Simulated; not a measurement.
## Band structure of MgPd

```
Mg Pd
1.0
     3.16000    0.00000    0.00000
     0.00000    3.16000    0.00000
     0.00000    0.00000    3.16000
Mg Pd
1 1
Direct
  0.00000 0.00000 0.00000
  0.50000 0.50000 0.50000
```

Atom numbers follow the list: Mg1, Pd2.

The cell is COD entry 1538006, as deposited and not checked against the literature; nothing was relaxed.

Spin polarisation is left out, and whether a magnetic state lies lower isn't shown here.

Level of theory: DFT, PBE, all-electron LAPW, Dirac equation with spin-orbit coupling.

The runs use a Γ-centred 12×12×12 k mesh, Fermi–Dirac smearing of 0.03 eV, basis error target 1 meV/atom, no spin polarisation.

Points in fractions of the reciprocal vectors of this cell: Γ (0, 0, 0), X (0, 0.5, 0), M (0.5, 0.5, 0), R (0.5, 0.5, 0.5). The path runs Γ–X–M–Γ–R–X–R–M. Energies are in eV from the Fermi level; (×n) counts levels within 4 meV of each other, which need not be degenerate by symmetry.

Task: Metal or insulator at this level of theory?

Result: No gap opens: metallic or semimetallic.

Task: Tabulate bands 24 to 31, counted from the lowest band of the run, along the path.

Result: 
| k (1/Å) | point | band 24 | band 25 | band 26 | band 27 | band 28 | band 29 | band 30 | band 31 |
| --- | --- | --- | --- | --- | --- | --- | --- | --- | --- |
| 0.00 | Γ | -2.14 | -2.14 | -2.14 | -1.86 | -1.86 | 6.83 | 6.83 | 7.16 |
| 0.20 |  | -2.22 | -2.17 | -2.17 | -1.91 | -1.91 | 5.75 | 5.75 | 7.18 |
| 0.40 |  | -2.42 | -2.30 | -2.30 | -1.95 | -1.95 | 3.72 | 3.72 | 7.80 |
| 0.60 |  | -2.64 | -2.50 | -2.50 | -1.95 | -1.95 | 1.81 | 1.81 | 8.70 |
| 0.80 |  | -2.83 | -2.67 | -2.67 | -1.93 | -1.93 | 0.33 | 0.33 | 8.63 |
| 0.99 | X | -2.92 | -2.73 | -2.73 | -1.93 | -1.93 | -0.27 | -0.27 | 8.50 |
| 1.19 |  | -2.83 | -2.43 | -2.43 | -2.00 | -2.00 | -0.26 | -0.26 | 8.29 |
| 1.39 |  | -2.79 | -2.20 | -2.20 | -1.77 | -1.77 | -0.25 | -0.25 | 7.20 |
| 1.59 |  | -2.74 | -2.39 | -2.39 | -1.09 | -1.09 | -0.23 | -0.23 | 5.16 |
| 1.79 |  | -2.60 | -1.86 | -1.86 | -0.50 | -0.50 | -0.22 | -0.22 | 3.46 |
| 1.99 | M | -2.62 | -1.34 | -1.34 | -0.34 | -0.34 | -0.15 | -0.15 | 2.68 |
| 2.27 |  | -2.58 | -2.04 | -2.04 | -1.47 | -1.47 | 0.68 | 0.68 | 3.58 |
| 2.55 |  | -2.71 | -2.48 | -2.48 | -2.37 | -2.37 | 2.18 | 2.18 | 4.22 |
| 2.83 |  | -2.66 | -2.37 | -2.37 | -2.18 | -2.18 | 3.89 | 3.89 | 4.96 |
| 3.11 |  | -2.28 | -2.21 | -2.21 | -1.96 | -1.96 | 5.74 | 5.74 | 6.16 |
| 3.39 | Γ | -2.14 | -2.14 | -2.14 | -1.86 | -1.86 | 6.83 | 6.83 | 7.16 |
| 3.74 |  | -2.31 | -2.27 | -2.27 | -2.03 | -2.03 | 5.86 | 5.86 | 6.02 |
| 4.08 |  | -2.72 | -2.60 | -2.60 | -2.40 | -2.40 | 4.65 | 4.65 | 4.73 |
| 4.43 |  | -2.61 | -2.41 | -2.41 | -1.79 | -1.79 | 3.96 | 3.96 | 4.03 |
| 4.77 |  | -1.74 | -1.69 | -1.69 | 0.93 | 0.93 | 3.53 | 3.53 | 3.72 |
| 5.12 | R | -1.30 | -1.30 | -1.30 | 3.14 | 3.14 | 3.60 | 3.60 | 3.60 |
| 5.40 |  | -1.70 | -1.48 | -1.48 | 1.96 | 1.96 | 2.51 | 2.51 | 4.18 |
| 5.68 |  | -2.47 | -2.14 | -2.14 | 0.46 | 0.46 | 0.83 | 0.83 | 5.83 |
| 5.96 |  | -3.13 | -2.46 | -2.46 | -0.74 | -0.74 | -0.11 | -0.11 | 7.69 |
| 6.24 |  | -2.97 | -2.15 | -2.15 | -1.99 | -1.99 | -0.25 | -0.25 | 8.19 |
| 6.52 | X | -2.92 | -2.73 | -2.73 | -1.93 | -1.93 | -0.27 | -0.27 | 8.50 |
| 7.93 | R | -1.30 | -1.30 | -1.30 | 3.14 | 3.14 | 3.60 | 3.60 | 3.60 |
| 8.13 |  | -1.59 | -1.30 | -1.30 | 2.77 | 2.77 | 3.09 | 3.09 | 3.32 |
| 8.33 |  | -2.28 | -1.31 | -1.31 | 1.85 | 1.85 | 2.10 | 2.10 | 3.00 |
| 8.52 |  | -2.96 | -1.33 | -1.33 | 0.85 | 0.85 | 1.07 | 1.07 | 2.81 |
| 8.72 |  | -2.87 | -1.34 | -1.34 | 0.03 | 0.03 | 0.23 | 0.23 | 2.71 |
| 8.92 | M | -2.62 | -1.34 | -1.34 | -0.34 | -0.34 | -0.15 | -0.15 | 2.68 |

The run behind this (2 atoms in its input) took 2.3 min of wall time on one thread of Arm Neoverse V1, with a peak memory of 0.55 GiB. The command was `dft run input.yaml --threads 1 --pin off --max-ram 2048MiB --backend cpu --events-out ev --progress --plain --runs-dir out`. The host was shared with other jobs. The program was a development build.
